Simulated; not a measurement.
Wanted: the native input for a run.

```yaml
Task: single point
Functional: PBE
Potentials_or_basis: built-in PAW
Cutoff: "420 eV (not typed: the program's choice for these potentials)"
k_mesh: 9 × 9 × 9
Occupations: gaussian, width 0.023 eV
Spin: no spin polarisation
```

The system is LuH2.

```
Lu H
1.0
     0.00000    2.51650    2.51650
     2.51650    0.00000    2.51650
     2.51650    2.51650    0.00000
Lu H
1 2
Direct
  0.00000 0.00000 0.00000
  0.75000 0.75000 0.75000
  0.25000 0.25000 0.25000
```

The input as run:

input.yaml

```yaml
crystal:
  lattice:
    - [0.0, 2.5165, 2.5165]
    - [2.5165, 0.0, 2.5165]
    - [2.5165, 2.5165, 0.0]
  atoms:
    - { symbol: Lu, position: [0.0, 0.0, 0.0] }
    - { symbol: H, position: [0.75, 0.75, 0.75] }
    - { symbol: H, position: [0.25, 0.25, 0.25] }
hamiltonian:
  xc: pbe
  pseudopotentials: { kind: paw }
kpoints:
  mp_grid: { grid: [9, 9, 9] }
scf:
  occupations: { method: gaussian, width: 0.023 }
output:
  forces: true
  stress: true
  eigenvalues: true
```

Potentials or basis: built-in PAW.

Run with:

```sh
$ dft run input.yaml --threads 2 --pin off --max-ram 5632MiB --backend cpu --events-out ev --progress --plain --runs-dir out
```

It gave:

```json
{"Pressure": "-0.7 GPa", "Band gap on the k mesh": "none (metal or under the smearing width)"}
```

Run time: 0.45 s on 2 threads of Intel(R) Xeon(R) 6975P-C (Granite Rapids) (shared host), peak memory 0.32 GiB.
